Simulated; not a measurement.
Starting structure of a cell relaxation (symmetry kept):

```xyz
5
Lattice="4.3743 0.0000 0.0000 -2.1871 3.7882 0.0000 0.0000 0.0000 7.6267" Properties=species:S:1:pos:R:3 pbc="T T T"
Ba    0.0000    0.0000    0.0000
Mg    2.1871    1.2627    2.8839
Mg    0.0000    2.5255    4.7428
P     2.1871    1.2627    5.5007
P     0.0000    2.5255    2.1259
```

Method: DFT PBE, scalar-relativistic, plane waves, PAW.

Settings: cutoff 420 eV, Γ-centred mesh 6×6×4 on the computed 5-atom cell, Gaussian smearing of 0.02 eV; no spin polarisation.

**Question.** What does it relax to?

**Answer.** The volume stays the same within 0.01 Å³/atom to 25.28 Å³/atom, and the energy falls by 1.0 meV/atom. Final structure:
```yaml
crystal:
  lattice:
    - [4.38300, 0.00000, 0.00000]
    - [-2.19150, 3.79579, 0.00000]
    - [0.00000, 0.00000, 7.59673]
  atoms:
    - { symbol: Ba, position: [0.00000, 0.00000, 0.00000] }
    - { symbol: Mg, position: [0.66667, 0.33333, 0.37687] }
    - { symbol: Mg, position: [0.33333, 0.66667, 0.62313] }
    - { symbol: P, position: [0.66667, 0.33333, 0.72432] }
    - { symbol: P, position: [0.33333, 0.66667, 0.27568] }
```

Course of the relaxation (steps run on the plane waves of an earlier cell, and the basis is chosen afresh near the end, so energy and pressure can step there; trial steps that raised the energy were taken back; energies are free energies):

```json
{"step": "1", "E − E_final (meV/atom)": "1.0", "largest force component (eV/Å)": "0.178", "P (GPa)": "0.12", "V (Å³/atom)": "25.28"}
{"step": "2", "E − E_final (meV/atom)": "0.1", "largest force component (eV/Å)": "0.061", "P (GPa)": "0.10", "V (Å³/atom)": "25.21"}
{"step": "3", "E − E_final (meV/atom)": "0.0", "largest force component (eV/Å)": "0.005", "P (GPa)": "0.00", "V (Å³/atom)": "25.28"}
{"step": "4", "E − E_final (meV/atom)": "0.0", "largest force component (eV/Å)": "0.002", "P (GPa)": "0.00", "V (Å³/atom)": "25.28"}
{"step": "5", "E − E_final (meV/atom)": "0.0", "largest force component (eV/Å)": "0.002", "P (GPa)": "0.00", "V (Å³/atom)": "25.28"}
```

A run of the PBE cell relaxation behind this (5 atoms in its input) took 8.1 s of wall time on 4 threads of Arm Neoverse V1, with a peak memory of 0.47 GiB. The command was `dft run input.yaml --threads 4 --pin off --max-ram 9216MiB --backend cpu --events-out ev --progress --plain --runs-dir out`. The host was shared, and the program was a development build.
